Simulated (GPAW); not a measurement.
The system is TiSeS.

```
CELL_PARAMETERS angstrom
3.48827 0.00000 0.00000
-1.74413 3.02093 0.00000
0.00000 0.00000 6.18189
ATOMIC_POSITIONS crystal
Se 0.66667 0.33333 0.24321
Ti 0.33333 0.66667 0.98598
S 0.00000 0.00000 0.77081
```

The cell comes from a database or a generator and needn't be the stable form of this composition.

Base run:

| Quantity | Value |
| --- | --- |
| Program | GPAW 26.7.0 |
| Functional | PBEsol |
| Potentials or basis | PAW data sets generated in the run's folder for this functional |
| Cutoff | 600 eV |
| Basis | pw |
| k mesh | 8 × 8 × 4 |
| Occupations | fermi-dirac, width 0.05 eV |
| Spin | no spin polarisation |
| Hubbard terms | Ti d U = 8 eV |

Its results: band gap on the k mesh 0.73 eV, indirect (least direct gap 1.39 eV); pressure 2.8 GPa; largest force 0.562 eV/Å.

**Question.** The run is repeated on the same cell with these changes: hubbard terms from Ti d U = 8 eV to Ti d U = 4 eV. What comes out?

**Answer.** Band gap on the k mesh 0.07 eV, indirect (least direct gap 0.60 eV); pressure 0.0 GPa; largest force 0.222 eV/Å.

Caveats: this functional lacks dispersion, which binds the layers, so the pressure and a relaxed spacing across them are unreliable.

Not every run made on this cell is shown here.

Of two timed runs behind this (PBEsol+U band structure; inputs of 3 atoms), the shorter took 67 s of wall time and the longer 71 s, on one thread of Arm Neoverse V2. The hosts were shared with other jobs.
